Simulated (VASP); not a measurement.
Crystal: SrBi3.

```
Sr Bi
1.0
     5.05222    0.00000    0.00000
     0.00000    5.05222    0.00000
     0.00000    0.00000    5.05222
Sr Bi
1 3
Direct
  0.00000 0.00000 0.00000
  0.50000 0.50000 0.00000
  0.50000 0.00000 0.50000
  0.00000 0.50000 0.50000
```

The cell is a database's computed one.

```yaml
Program: VASP 6.6.1
Task: relaxation of cell and atoms
Functional: PBEsol
Potentials_or_basis: VASP PAW PBE potentials, release 64 (Sr_sv, Bi_d)
Cutoff: 600 eV
k_mesh: 8 × 8 × 8
Occupations: gaussian, width 0.1 eV
Spin: no spin polarisation
```

At the start: pressure -1.7 GPa; volume 32.24 Å³/atom.

Where does the relaxation end?

Over 3 steps the energy falls by 6.4 meV/atom and the volume is 31.04 Å³/atom (-3.7 %); space group Pm-3m (No. 221, to 0.05 Å).

The path:
```csv
step,energy change (eV),largest force (eV/Å),pressure (GPa),volume (Å³)
1,0.0000,0.0000,-1.66,128.96
2,-0.0234,0.0000,0.54,122.81
3,-0.0257,0.0000,0.00,124.17
```

Final structure:
```
Sr Bi
1.0
     4.98897    0.00000    0.00000
     0.00000    4.98897    0.00000
     0.00000    0.00000    4.98897
Sr Bi
1 3
Direct
  0.00000 0.00000 0.00000
  0.50000 0.50000 0.00000
  0.50000 0.00000 0.50000
  0.00000 0.50000 0.50000
```

Caveat: the PAW data sets were made with another functional, which shifts forces and pressure a little.

The PBEsol cell relaxation behind this (4 atoms in its input) took 16 min (wall time) on one MPI rank of AMD EPYC 7R43 (Zen 3). Launch command: `mpirun -np 1 vasp_std > vasp.out`. The host was shared with other jobs.
